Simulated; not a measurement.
Runs of the program on HgTe. The structure is cubic, space group Fm-3m (No. 225). Conventional cell: a = 6.360 Å, b = 6.360 Å, c = 6.360 Å, α = 90.00°, β = 90.00°, γ = 90.00°. Hg (site symmetry m-3m) is surrounded by 6 Te at 3.18 Å. Te (site symmetry m-3m) is surrounded by 6 Hg at 3.18 Å. Measurements of this composition are mostly on another form, of space group No. 216.

```csv
task,level,cell,cutoff (eV),smearing,basis error allowed,gap on the mesh (eV),pressure (GPa)
single point,LDA,as given,187,gaussian 0.1 eV,0.001 eV/atom,none,(a)
single point,PBE,"atoms moved at random, drawn with an rms of 0.05 Å",203,fermi-dirac 0.05 eV,0.001 eV/atom,none,-3.6
single point,PBE,as given,187,gaussian 0.05 eV,0.001 eV/atom,none,-3.7
single point,PBE,as given,187,fermi-dirac 0.05 eV,0.001 eV/atom,none,-3.7
single point,PBE,as given,187,gaussian 0.02 eV,0.001 eV/atom,none,-3.8
relaxation of the atoms,PBE,"atoms relaxed from: atoms moved at random, drawn with an rms of 0.1 Å",-,fermi-dirac 0.05 eV,0.001 eV/atom,-,-3.7
```

Alike in all rows: potentials or basis all-electron LAPW, scalar-relativistic; no spin polarisation; k mesh 7 × 7 × 7.

Q: Estimate the missing entries.

A: (a) -7.8.

A k mesh can miss the band edges, and the runs leave out spin-orbit coupling on Hg, Te.

A gap of «none» marks a metal or a gap under the smearing width.

Wall-clock times with 2 atoms in the input: LDA single point, 7.4 s; PBE single point (4 runs), 7.6 s to 2 min each; PBE relaxation, 4.4 min. They ran on one thread of Arm Neoverse V1. Launch command: `dft run input.yaml --threads 1 --pin off --max-ram 3072MiB --backend cpu --events-out ev --progress --plain --runs-dir out`. This isn't a like-for-like benchmark. The hosts were shared with other jobs. The program was a development build.
